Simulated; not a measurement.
SiO₂: a ladder of calculations

Cell of run 1: an entry of the Crystallography Open Database (COD; perhaps a calculated or model structure), atoms as given.

Space group I2_12_12_1 (No. 24); a = 4.1154, b = 4.4201, c = 15.5724 Å.

```csv
site,Wyckoff,site symmetry,x,y,z
Si1,4c,..2,0.0000,0.2500,0.3113
Si3,4c,..2,0.5000,0.7500,0.0617
O5,8d,1,0.7382,0.5694,0.1271
O9,4a,2..,0.8224,0.0000,0.2500
O11,4b,.2.,0.7500,0.0531,0.5000
```

One atom of each set is listed; the run and its k-mesh use a cell of 12 atoms with edges of 8.35, 8.35, 8.35 Å.

Relaxed positions (PBE, cell held):

Si1 (0.0000, 0.2500, 0.3108)
Si3 (0.5000, 0.7500, 0.0627)
O5 (0.7397, 0.5659, 0.1282)
O9 (0.8224, 0.0000, 0.2500)
O11 (0.7500, 0.0563, 0.5000)

All runs are DFT with the program (plane waves and PAW, scalar-relativistic unless spin–orbit coupling is named, Γ-centred meshes, Fermi–Dirac smearing where given) in this cell.

Run 1: PBE, atoms as given; 420 eV, 7×7×7 k-points, smearing 0.02 eV.
Run 2: PBE, atoms relaxed; 420 eV, 7×7×7 k-points, smearing 0.02 eV.
Run 3: r2SCAN, at the relaxed atoms; 500 eV, 7×7×7 k-points, smearing 0.02 eV.

```json
{"run": "1", "Si1 V_zz (η)": "1.25 (0.75)", "O5 V_zz (η)": "8.89 (0.64)", "O11 V_zz (η)": "9.02 (0.88)"}
{"run": "2", "Si1 V_zz (η)": "?", "O5 V_zz (η)": "?", "O11 V_zz (η)": "?"}
{"run": "3", "Si1 V_zz (η)": "1.27 (0.47)", "O5 V_zz (η)": "8.74 (0.71)", "O11 V_zz (η)": "9.29 (0.85)"}
```

V_zz in 10²¹ V/m²; 3 of the 5 sets of like atoms are followed.

(1) Estimate the row of run 2.

Answers

(1) Si1: 1.29 (0.50); O5: 8.75 (0.69); O11: 9.27 (0.83). It lies nearest to run 3, from whose tensors on these sites it differs by 0.11 at most (largest principal value of the difference, on O11). Taken one at a time, the positions of the atoms (as given or relaxed) move the tensors on these sites by up to 0.53 (largest principal value of the change, on O11), the functional (r2SCAN with its higher cutoff) by 0.11 (O11).

In runs 1, 3 the atoms aren't at the calculated equilibrium (largest force 0.60, 0.50 eV/Å).

Time and hardware: 3 timed runs behind this (inputs of 12 atoms) took 21 to 40 s of wall time each, on one thread of AMD EPYC 9R45 (Zen 5). Launch command: `dft run input.yaml --threads 1 --pin off --max-ram 3072MiB --backend cpu --events-out ev --progress --plain --runs-dir out`. The hosts were shared, and the program was a development build.
